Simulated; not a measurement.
The following input was run with an electronic-structure code.

```yaml
crystal:
  lattice:
    - [-3.3692663792, 3.3692663792, 2.9293280846]
    - [3.3692663792, -3.3692663792, 2.9293280846]
    - [3.3692663792, 3.3692663792, -2.9293280846]
  atoms:
    - { symbol: Rh, position: [0.25, 0.25, 0.0] }
    - { symbol: Rh, position: [0.75, 0.75, 0.0] }
    - { symbol: Pb, position: [0.6657017737, 0.1657017737, 0.8314035473] }
    - { symbol: Pb, position: [0.1657017737, 0.3342982263, 0.5] }
    - { symbol: Pb, position: [0.3342982263, 0.8342982263, 0.1685964527] }
    - { symbol: Pb, position: [0.8342982263, 0.6657017737, 0.5] }
basis:
  ecutwfc: 420
kpoints:
  mp_grid: { grid: [8, 8, 8] }
hamiltonian:
  xc: pbe
scf:
  occupations: { method: gaussian, width: 0.1 }
output:
  forces: true
  stress: true
  eigenvalues: true
relax:
  adjacent_minimum: "off"
  f_tol: 0.01
  max_steps: 30
  cell: { stress_tol: 0.1, fix: [volume] }
```

Command:
```bash
dft run input.yaml --threads 1 --pin off --max-ram 2560MiB --backend cpu --events-out ev --progress --plain --runs-dir out
```

Computed with DFT PBE, scalar-relativistic, plane waves, PAW.

Abridged output:

```
Pseudopotentials: kind: paw
Pseudopotential: Rh, paw, valence charge 17, recommended cutoff 420 eV (normal)
Pseudopotential: Pb, paw, valence charge 14, recommended cutoff 420 eV (normal)
Functional definition: PBE
Crystal: 6 atoms, lattice volume = 133.014 Å³
Basis set: ecut = 420 eV, 2609 PW (Γ), exchange–correlation on 80×80×80 points (8 copies of the dense FFT grid, shifted against one another)
Bands: 54, of which v1, the nominal top of the filled ones, is band 45 counted from 1 (44 counted from 0)
Symmetry: 16 space group operations
Space group: I4/mcm (ITA 140), of the structure as read, at distance tolerance 5.1e-5 Å
k-points: 59 of 512
Initial density: superposition of atomic densities (neutral atoms: chi_scale 0, normalization atom), corrected by the library's trained network
Initial wavefunctions: pseudopotential atomic-orbital guess
Functional: x = pbe(κ = 0.804, μ = 0.21951497), c = pbe(β = 0.06672455)
SCF iter   1: F=—  HF=-60431.746406 eV  |F-HF|=—  |Δ(HF+E_count)|=         —  Δρ=3.09e-3  dr2=9.20e-3  ethr=1.77e-3  ⟨swp⟩=8.6  Hψ=14650  notcnv=0  defer=16
SCF iter   2: F=—  HF=-60431.747256 eV  |F-HF|=—  |Δ(HF+E_count)|=   8.50e-4  Δρ=1.71e-3  dr2=3.72e-3  ethr=1.02e-5  ⟨swp⟩=2.3  Hψ=5371  notcnv=0  defer=22
SCF iter   3: F=—  HF=-60431.746825 eV  |F-HF|=—  |Δ(HF+E_count)|=   4.31e-4  Δρ=3.67e-4  dr2=3.21e-4  ethr=4.13e-6  ⟨swp⟩=2.0  Hψ=3948  notcnv=0  defer=22
SCF iter   4: F=—  HF=-60431.746753 eV  |F-HF|=—  |Δ(HF+E_count)|=   7.19e-5  Δρ=1.02e-4  dr2=2.00e-5  ethr=3.57e-7  ⟨swp⟩=2.0  Hψ=4041  notcnv=0  defer=22
SCF iter   5: F=—  HF=-60431.746756 eV  |F-HF|=—  |Δ(HF+E_count)|=   3.27e-6  Δρ=3.60e-5  dr2=2.59e-6  ethr=2.22e-8  ⟨swp⟩=2.4  Hψ=4576  notcnv=0  defer=22
SCF iter   6: F=—  HF=-60431.746757 eV  |F-HF|=—  |Δ(HF+E_count)|=   1.10e-7  Δρ=8.82e-6  dr2=1.13e-7  ethr=2.88e-9  ⟨swp⟩=2.0  Hψ=3977  notcnv=0  defer=22
SCF iter   7: F=-60431.746757 eV  HF=-60431.746757 eV  |F-HF|=2.06e-9  |Δ(HF+E_count)|=   7.85e-9  Δρ=2.50e-6  dr2=1.05e-8  ethr=1.11e-10  ⟨swp⟩=9.9  Hψ=14091  notcnv=0
SCF 1 converged in 7 iterations: F = -60431.746757 eV  dr2 = 1.05e-8
relax step   1: F+E_penalty+E_count = -60431.74675653 eV  Δ(F+E_penalty+E_count) = +0.000e0 eV  max|allowed force component| = 4.299e-2 eV/Å  Δτ_max = 0.0000 Å  P = +2.720 GPa  Ω = 133.014 Å³  fix = [volume]  reactions: volume +2.720 GPa (7 SCF iters, dr2 threshold 1.00e-7 eV, accepted)
Initial density: handed on by an earlier stage of this run
Initial wavefunctions: those handed on with the density
SCF iter   1: F=—  HF=-60431.744797 eV  |F-HF|=—  |Δ(HF+E_count)|=         —  Δρ=1.04e-3  dr2=8.08e-4  ethr=8.36e-7  ⟨swp⟩=3.3  Hψ=14266  notcnv=0
SCF iter   2: F=—  HF=-60431.744670 eV  |F-HF|=—  |Δ(HF+E_count)|=   1.27e-4  Δρ=5.36e-4  dr2=2.27e-4  ethr=8.36e-7  ⟨swp⟩=1.0  Hψ=3186  notcnv=0
SCF iter   3: F=—  HF=-60431.744642 eV  |F-HF|=—  |Δ(HF+E_count)|=   2.83e-5  Δρ=8.23e-5  dr2=1.08e-5  ethr=2.53e-7  ⟨swp⟩=2.3  Hψ=5178  notcnv=0
SCF iter   4: F=—  HF=-60431.744638 eV  |F-HF|=—  |Δ(HF+E_count)|=   3.59e-6  Δρ=1.54e-5  dr2=2.66e-7  ethr=1.20e-8  ⟨swp⟩=2.4  Hψ=4827  notcnv=0
SCF iter   5: F=-60431.744638 eV  HF=-60431.744638 eV  |F-HF|=3.77e-8  |Δ(HF+E_count)|=   4.08e-8  Δρ=5.04e-6  dr2=6.00e-8  ethr=2.96e-10  ⟨swp⟩=2.0  Hψ=5364  notcnv=0
SCF iter   6: F=-60431.744638 eV  HF=-60431.744638 eV  |F-HF|=3.27e-10  |Δ(HF+E_count)|=   6.03e-9  Δρ=1.06e-6  dr2=2.17e-9  ethr=6.67e-11  ⟨swp⟩=4.0  Hψ=12751  notcnv=0
SCF 2 converged in 6 iterations: F = -60431.744638 eV  dr2 = 2.17e-9
relax step   2: F+E_penalty+E_count = -60431.74463848 eV  Δ(F+E_penalty+E_count) = +2.118e-3 eV  max|allowed force component| = 8.068e-2 eV/Å  Δτ_max = 0.0217 Å  P = +2.523 GPa  Ω = 133.014 Å³  energy of the carried Pulay correction = +1.051e-17 eV  fix = [volume]  (6 SCF iters, dr2 threshold 1.16e-7 eV, rejected (line search))
SCF iter   1: F=—  HF=-60431.747797 eV  |F-HF|=—  |Δ(HF+E_count)|=         —  Δρ=6.75e-4  dr2=3.28e-4  ethr=3.86e-7  ⟨swp⟩=3.1  Hψ=13852  notcnv=0
SCF iter   2: F=—  HF=-60431.747745 eV  |F-HF|=—  |Δ(HF+E_count)|=   5.15e-5  Δρ=3.49e-4  dr2=9.34e-5  ethr=3.65e-7  ⟨swp⟩=1.0  Hψ=3186  notcnv=0
SCF iter   3: F=—  HF=-60431.747737 eV  |F-HF|=—  |Δ(HF+E_count)|=   8.56e-6  Δρ=5.19e-5  dr2=4.33e-6  ethr=1.04e-7  ⟨swp⟩=2.3  Hψ=4910  notcnv=0
SCF iter   4: F=—  HF=-60431.747736 eV  |F-HF|=—  |Δ(HF+E_count)|=   8.01e-7  Δρ=8.67e-6  dr2=9.56e-8  ethr=4.81e-9  ⟨swp⟩=2.3  Hψ=4607  notcnv=0
SCF iter   5: F=—  HF=-60431.747736 eV  |F-HF|=—  |Δ(HF+E_count)|=   3.08e-8  Δρ=3.31e-6  dr2=2.43e-8  ethr=1.06e-10  ⟨swp⟩=2.1  Hψ=5367  notcnv=0
SCF iter   6: F=—  HF=-60431.747736 eV  |F-HF|=—  |Δ(HF+E_count)|=   2.43e-9  Δρ=7.48e-7  dr2=8.11e-10  ethr=2.70e-11  ⟨swp⟩=2.8  Hψ=5502  notcnv=0
SCF iter   7: F=-60431.747736 eV  HF=-60431.747736 eV  |F-HF|=2.91e-11  |Δ(HF+E_count)|=  8.73e-11  Δρ=2.67e-7  dr2=9.22e-11  ethr=1.00e-12  ⟨swp⟩=6.4  Hψ=12200  notcnv=0
SCF 3 converged in 7 iterations: F = -60431.747736 eV  dr2 = 9.22e-11
relax step   3: F+E_penalty+E_count = -60431.74773589 eV  Δ(F+E_penalty+E_count) = -9.794e-4 eV  max|allowed force component| = 1.889e-3 eV/Å  Δτ_max = 0.0077 Å  P = +2.645 GPa  Ω = 133.014 Å³  energy of the carried Pulay correction = +1.681e-16 eV  fix = [volume]  reactions: volume +2.645 GPa (7 SCF iters, accepted)
Initial wavefunctions: pseudopotential atomic-orbital guess (no wavefunctions were taken with the density)
SCF iter   1: F=—  HF=-60431.747735 eV  |F-HF|=—  |Δ(HF+E_count)|=         —  Δρ=1.04e-6  dr2=2.70e-10  ethr=2.49e-8  ⟨swp⟩=3.7  Hψ=23748  notcnv=0
SCF iter   2: F=—  HF=-60431.747735 eV  |F-HF|=—  |Δ(HF+E_count)|=   2.33e-7  Δρ=5.23e-7  dr2=9.48e-11  ethr=1.00e-12  ⟨swp⟩=3.9  Hψ=8630  notcnv=0
SCF iter   3: F=-60431.747735 eV  HF=-60431.747735 eV  |F-HF|=7.28e-12  |Δ(HF+E_count)|=  9.46e-11  Δρ=1.16e-7  dr2=1.26e-11  ethr=1.00e-12  ⟨swp⟩=1.0  Hψ=3186  notcnv=0
SCF iter   4: F=-60431.747735 eV  HF=-60431.747735 eV  |F-HF|=7.28e-12  |Δ(HF+E_count)|=  7.28e-12  Δρ=3.22e-8  dr2=2.49e-12  ethr=1.00e-12  ⟨swp⟩=1.0  Hψ=3187  notcnv=0
SCF iter   5: F=-60431.747735 eV  HF=-60431.747735 eV  |F-HF|=0.00e0  |Δ(HF+E_count)|=  7.28e-12  Δρ=1.11e-8  dr2=2.43e-13  ethr=1.00e-12  ⟨swp⟩=1.0  Hψ=3186  notcnv=0
SCF iter   6: F=-60431.747735 eV  HF=-60431.747735 eV  |F-HF|=7.28e-12  |Δ(HF+E_count)|=  7.28e-12  Δρ=2.74e-9  dr2=8.76e-15  ethr=1.00e-12  ⟨swp⟩=1.0  Hψ=3187  notcnv=0
SCF iter   7: F=-60431.747735 eV  HF=-60431.747735 eV  |F-HF|=1.46e-11  |Δ(HF+E_count)|=  1.46e-11  Δρ=1.02e-9  dr2=1.41e-15  ethr=1.00e-12  ⟨swp⟩=3.4  Hψ=8867  notcnv=0
SCF 4 converged in 7 iterations: F = -60431.747735 eV  dr2 = 1.41e-15
SCF converged after 7 iterations
Free energy (F): -60431.747735 eV
Harris-Foulkes:  -60431.747735 eV  (|F-HF|=1.46e-11)
Internal energy: -60431.730808 eV  (E = F + TS)
E sigma→0 (E₀):  -60431.739271 eV
Entropy (-TS):   -0.016927 eV (-2.821 meV/atom)
Fermi energy:    14.772879 eV
--- Per-component energies (eV) ---
  E_band       = -333.224820
  E_kinetic    = 2317.313632
  E_local      = -8070.130932  (includes V_loc(G=0)·N_el)
  E_nonlocal   = 2117.521212
  E_hartree    = 3147.419337
  E_xc         = -1326.020824
  E_vxc        = -1086.919027  (∫ρ·V_xc dr)
  E_paw        = -48811.440467  (= ΣΔE_a)
  E_vpaw       = -1905.850427  (= ΣTr[D̂ρ^β])
  E_aug_tail   = 0.002051  (compensation charges beyond the density's cutoff)
  E_ewald      = -9806.394817
  E_smearing   = -0.016927  (= −TS)
--- Forces (eV/Å), atoms counted from 1 ---
  atom   1  Rh     0.00000000     0.00000000     0.00000000
  atom   2  Rh     0.00000000     0.00000000     0.00000000
  atom   3  Pb    -0.00188943    -0.00188943     0.00000000
  atom   4  Pb     0.00188943    -0.00188943     0.00000000
  atom   5  Pb     0.00188943     0.00188943     0.00000000
  atom   6  Pb    -0.00188943     0.00188943     0.00000000
--- Stress (GPa, compression-positive) ---
        2.649283       0.000000       0.000000
        0.000000       2.649283       0.000000
        0.000000       0.000000       2.637098
  P = ⅓ Tr σ = 2.6452 GPa (26.452 kbar)
--- Band table (eV; the first three rows and the last of 59) ---
  k-point 0: bands = ["-63.0758", "-63.0632", "-31.1088", "-31.0176", "-31.0176", "-31.0014", "-31.0014", "-30.9429", "-2.2638", "-2.2441", "-2.2065", "-2.2013", "-2.2013", "-2.1940", "-2.1745", "-2.1258", "-2.1258", "-2.0916", "-2.0634", "-2.0157", "-2.0157", "-2.0028", "-1.9606", "-1.9606", "-1.9565", "-1.9068", "-1.9068", "-1.8866", "2.8335", "6.8294", "7.6749", "7.6749", "11.4050", "11.5447", "11.6631", "11.6631", "12.0689", "12.1845", "13.0542", "13.0542", "13.1701", "13.4158", "13.7464", "13.7882", "13.9354", "13.9354", "14.8667", "14.8667", "15.3422", "16.0178", "18.7429", "19.9297", "19.9297", "20.5758"]
  k-point 1: bands = ["-63.0758", "-63.0632", "-31.1088", "-31.0177", "-31.0176", "-31.0014", "-31.0014", "-30.9429", "-2.2824", "-2.2353", "-2.2340", "-2.2127", "-2.1936", "-2.1912", "-2.1373", "-2.1272", "-2.1095", "-2.0918", "-2.0694", "-2.0353", "-2.0185", "-1.9876", "-1.9627", "-1.9557", "-1.9493", "-1.9160", "-1.9129", "-1.8784", "2.9441", "6.7144", "7.4809", "7.7089", "11.0531", "11.5585", "11.7527", "11.8301", "12.0299", "12.3782", "12.4052", "12.9805", "13.0097", "13.3419", "13.8861", "13.8877", "14.0686", "14.4246", "14.7018", "15.3820", "15.7897", "16.3507", "18.8595", "18.8651", "19.0620", "21.3928"]
  k-point 2: bands = ["-63.0757", "-63.0632", "-31.1089", "-31.0180", "-31.0176", "-31.0014", "-31.0014", "-30.9430", "-2.3143", "-2.2411", "-2.2372", "-2.2110", "-2.1905", "-2.1828", "-2.1376", "-2.1306", "-2.0867", "-2.0681", "-2.0642", "-2.0579", "-2.0267", "-1.9725", "-1.9701", "-1.9574", "-1.9307", "-1.9307", "-1.9107", "-1.8713", "3.2723", "6.2897", "7.0874", "7.7950", "10.8670", "11.4165", "11.7737", "11.8459", "11.9134", "12.2869", "12.4017", "12.8748", "12.9380", "13.3636", "13.7926", "13.8976", "14.0031", "14.6709", "15.2797", "16.0542", "16.8996", "17.1783", "18.2310", "18.3033", "19.2770", "21.3206"]
  k-point 58: bands = ["-63.0757", "-63.0632", "-31.1093", "-31.0183", "-31.0183", "-31.0014", "-31.0014", "-30.9431", "-2.3167", "-2.2959", "-2.2810", "-2.2144", "-2.1438", "-2.1438", "-2.1366", "-2.1366", "-2.0976", "-2.0976", "-2.0812", "-2.0501", "-2.0155", "-1.9429", "-1.9382", "-1.9303", "-1.9148", "-1.9148", "-1.9084", "-1.9084", "5.7668", "5.7668", "5.9327", "6.4247", "9.4029", "9.6061", "11.1394", "11.1394", "12.0431", "12.0849", "12.5527", "13.2109", "13.5504", "13.7009", "13.7009", "13.7187", "15.3594", "16.6985", "17.4448", "17.4448", "17.9551", "17.9551", "18.1259", "20.4147", "20.4147", "20.8141"]
--- Relaxed structure (3 steps of the walk, 2 accepted, 1 SCFs on fresh bases) ---
  F+E_penalty+E_count = -60431.74773488 eV   max|allowed force component| = 1.889e-3 eV/Å   (the final SCF, on the basis selected at the relaxed cell)
  cell:  # Å, volume = 133.0144 Å³
    - [-3.37009113, 3.37009113, 2.92789448]
    - [3.37009113, -3.37009113, 2.92789448]
    - [3.37009113, 3.37009113, -2.92789448]
  atoms:
    - { symbol: Rh, position: [0.25, 0.25, 0.0] }
    - { symbol: Rh, position: [0.74999999, 0.74999999, 0.0] }
    - { symbol: Pb, position: [0.66489779, 0.16489779, 0.82979558] }
    - { symbol: Pb, position: [0.16489779, 0.33510220, 0.5] }
    - { symbol: Pb, position: [0.33510220, 0.83510220, 0.17020441] }
    - { symbol: Pb, position: [0.83510220, 0.66489779, 0.5] }
```

The relaxation met its thresholds.

It took 110 s on 1 thread of Arm Neoverse V1, on a shared host, peak memory 0.6 GiB.

Spin–orbit coupling is left out, which can shift energies with elements as heavy as these.